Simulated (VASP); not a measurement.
# C: deformation potentials

C, Fd-3m (no. 227), 2 atoms in the cell. LDA, deformation potentials by finite strains; PAW potentials C (LDA set).

Variation: hydrostatic, xx deformation; Step (strain; for the hydrostatic kind the relative change of volume): 0.01; Strains: hydrostatic, xx.

## Input

INCAR.step1:
```
SYSTEM = C
PREC = Accurate ; ENCUT = 520
EDIFF = 1E-8 ; LREAL = .FALSE.
LASPH = .TRUE. ; LWAVE = .FALSE.
LCHARG = .FALSE. ; ALGO = Normal
NELM = 100 ; ISMEAR = 0
SIGMA = 0.01 ; EFERMI = MIDGAP
GGA = CA ; IBRION = 2
ISIF = 3 ; NSW = 60
EDIFFG = -0.001
```

INCAR.step2, as INCAR.step1 but for:
```
- IBRION = 2
- ISIF = 3
- NSW = 60
- EDIFFG = -0.001
+ ISYM = 0
+ NBANDS = 12
```

INCAR.step3, as INCAR.step2 but for:
```
- ISYM = 0
+ ICORELEVEL = 1
```

INCAR.step5, as INCAR.step3 but for:
```
- ICORELEVEL = 1
- NBANDS = 12
+ IBRION = 2
+ ISIF = 2
+ NSW = 40
+ EDIFFG = -0.001
```

KPOINTS.step1:
```
k-points
0
Gamma
  14 14 14
```

KPOINTS.step2:
```
k-points
0
Gamma
  16 16 16
```

KPOINTS.step3:
```
k-points
0
Gamma
  11 11 11
```

KPOINTS_OPT:
```
Gamma, valence top, conduction bottom
5
Reciprocal
 0.0000000000  0.0000000000  0.0000000000 1
 0.0000000000  0.0000000000  0.0000000000 1
 0.3750000000  0.3750000000  0.0000000000 1
 0.0000000000  0.3750000000  0.3750000000 1
 0.3750000000  0.0000000000  0.3750000000 1
```

POSCAR.step1:
```
C
1.0
    0.0000000000      1.7833700000      1.7833700000
    1.7833700000      0.0000000000      1.7833700000
    1.7833700000      1.7833700000      0.0000000000
C
2
Direct
    0.7500000000      0.7500000000      0.7500000000
    0.5000000000      0.5000000000      0.5000000000
```

POSCAR.step2:
```
C
 1.0000000000000000
     0.0000000000000000    1.7677882572265367    1.7677882572265367
     1.7677882572265367    0.0000000000000000    1.7677882572265367
     1.7677882572265367    1.7677882572265367    0.0000000000000000
 C
   2
Direct
  0.7500000000000000  0.7500000000000000  0.7500000000000000
  0.5000000000000000  0.5000000000000000  0.5000000000000000
```

POSCAR.step3:
```
C
 1.0000000000000000
     0.0000000000000000    1.7619054398451359    1.7619054398451359
     1.7619054398451359    0.0000000000000000    1.7619054398451359
     1.7619054398451359    1.7619054398451359    0.0000000000000000
 C
   2
Direct
  0.7499999999999999  0.7499999999999999  0.7500000000000001
  0.5000000000000000  0.5000000000000000  0.5000000000000000
```

POSCAR.step4:
```
C
 1.0000000000000000
     0.0000000000000000    1.7736907167178713    1.7736907167178713
     1.7736907167178713    0.0000000000000000    1.7736907167178713
     1.7736907167178713    1.7736907167178713    0.0000000000000000
 C
   2
Direct
  0.7500000000000000  0.7500000000000000  0.7500000000000000
  0.5000000000000000  0.5000000000000000  0.5000000000000000
```

POSCAR.step5:
```
C
 1.0000000000000000
     0.0000000000000000    1.7677882572265367    1.7677882572265367
     1.7501103746542712    0.0000000000000000    1.7677882572265367
     1.7501103746542712    1.7677882572265367    0.0000000000000000
 C
   2
Direct
  0.7499999999999999  0.7500000000000001  0.7500000000000001
  0.5000000000000000  0.5000000000000000  0.5000000000000000
```

POSCAR.step6:
```
C
   1.00000000000000
     0.0000000000000000    1.7677882572265367    1.7677882572265367
     1.7501103746542712    0.0000000000000000    1.7677882572265367
     1.7501103746542712    1.7677882572265367    0.0000000000000000
  C
     2
Direct
     0.7500000000000000    0.7500000000000000    0.7500000000000000
     0.5000000000000000    0.5000000000000000    0.5000000000000000
```

POSCAR.step7:
```
C
 1.0000000000000000
     0.0000000000000000    1.7677882572265367    1.7677882572265367
     1.7854661397988021    0.0000000000000000    1.7677882572265367
     1.7854661397988021    1.7677882572265367    0.0000000000000000
 C
   2
Direct
  0.7500000000000000  0.7500000000000000  0.7500000000000000
  0.5000000000000000  0.5000000000000000  0.5000000000000000
```

POSCAR.step8:
```
C
   1.00000000000000
     0.0000000000000000    1.7677882572265367    1.7677882572265367
     1.7854661397988021    0.0000000000000000    1.7677882572265367
     1.7854661397988021    1.7677882572265367    0.0000000000000000
  C
     2
Direct
     0.7500000000000000    0.7500000000000000    0.7500000000000000
     0.5000000000000000    0.5000000000000000    0.5000000000000000
```

Commands (each step's output is kept before the next begins):
```
cat potpaw_LDA.64/C/POTCAR > POTCAR
cp INCAR.step1 INCAR
cp KPOINTS.step1 KPOINTS
cp POSCAR.step1 POSCAR
mpirun -np 2 vasp_std > vasp.out
cp CONTCAR POSCAR
cp INCAR.step2 INCAR
cp KPOINTS.step2 KPOINTS
cp POSCAR.step2 POSCAR
mpirun -np 2 vasp_std > vasp.out
cp INCAR.step3 INCAR
cp KPOINTS.step3 KPOINTS
cp POSCAR.step3 POSCAR
mpirun -np 2 vasp_std > vasp.out
cp POSCAR.step4 POSCAR
mpirun -np 2 vasp_std > vasp.out
cp INCAR.step5 INCAR
cp POSCAR.step5 POSCAR
mpirun -np 2 vasp_std > vasp.out
cp INCAR.step3 INCAR
cp POSCAR.step6 POSCAR
mpirun -np 2 vasp_std > vasp.out
cp INCAR.step5 INCAR
cp POSCAR.step7 POSCAR
mpirun -np 2 vasp_std > vasp.out
cp INCAR.step3 INCAR
cp POSCAR.step8 POSCAR
mpirun -np 2 vasp_std > vasp.out
```

## Result

- Gap deformation potential per relative change of volume (eV): -2.42
- The same for the direct gap at Gamma per relative change of volume (eV): -2.86
- Gap deformation potential per strain xx, mean over the states that are equal without strain (eV): -2.42
- The same for the direct gap at Gamma per strain xx, mean over the states that are equal without strain (eV): -2.83

Shift of the valence top, mean over its states that are equal at rest, against the deepest core levels (eV):

| k point | per relative change of volume | per strain xx |
|---|---|---|
| 0.000 0.000 0.000 | 2.79 | 2.78 |

Shift of the conduction bottom, mean over its states that are equal at rest, against the deepest core levels (eV):

| k point | per relative change of volume | per strain xx |
|---|---|---|
| 0.375 0.375 0.000 | 0.37 | -7.71 |
| 0.000 0.375 0.375 | 0.37 | 16.50 |
| 0.375 0.000 0.375 | 0.37 | -7.71 |

Limits: Shifts of single edges take the deepest core levels as the reference, which a strain moves a little too; edges are followed at points of the search mesh, which may miss the true minimum.

VASP 6.6.1 took 161 s on 2 cores (Intel Xeon Platinum 8488C (Sapphire Rapids)), a shared host.
